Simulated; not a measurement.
The system is TiW.

```
W Ti
1.0
     1.59373   -2.25463    0.00000
     1.59373    2.25463    0.00000
     0.00000    0.00000    4.46812
W Ti
1 1
Direct
  0.50000 0.50000 0.50000
  0.00000 0.00000 0.00000
```

The cell comes from a database or a generator and needn't be the stable form of this composition.

Base run:

* Program: an electronic-structure code
* Functional: PBEsol
* Potentials or basis: all-electron LAPW, scalar-relativistic
* Cutoff: 281 eV
* Density cutoff: 1122 eV
* Basis error allowed: 0.001 eV/atom
* k mesh: 10 × 10 × 6
* Occupations: fermi-dirac, width 0.05 eV
* Spin: no spin polarisation

Its results: pressure -5.2 GPa.

**Question.** The run is repeated on the same cell with these changes: functional from PBEsol to r2SCAN. What comes out?

**Answer.** Pressure -0.8 GPa.

Not every run made on this cell is shown here.

Wall-clock times with 2 atoms in the input: PBEsol band structure, 41 s; r2SCAN band structure, 49 s. They ran on one thread of Arm Neoverse V2. The times give a sense of scale, and aren't a controlled comparison. The hosts were shared, and the program was a development build.
